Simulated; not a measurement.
Computed with DFT PBE, scalar-relativistic, plane waves, PAW.

Cutoff 420 eV; k points 10×10×10 on the computed 2-atom cell (Γ-centred); Gaussian smearing, width 0.05 eV; no spin polarisation.

```
Pb Se
1.0
     0.00000    3.06215    3.06215
     3.06215    0.00000    3.06215
     3.06215    3.06215    0.00000
Pb Se
1 1
Direct
  0.00000 0.00000 0.00000
  0.48530 0.51470 0.51470
```

Is this geometry at equilibrium? Which atom feels the largest force?

It isn't. Atom 2 (Se) feels (-0.07, 0.00, 0.00) eV/Å, 0.067 eV/Å in size, and symmetry-related atoms feel the same size.

Give all forces and the stress.

```tsv
atom	Fx	Fy	Fz
Pb1	0.067	0.000	0.000
Se2	-0.067	0.000	0.000
```
Stress (GPa, compression positive):
```
2.69 0.00 0.00
0.00 2.35 0.00
0.00 0.00 2.35
```

Spin–orbit coupling is left out, which can shift energies with elements as heavy as these.

The PBE single point behind this (2 atoms in its input) took 27 s (wall time) on one thread (processor not recorded). The program was a development build.
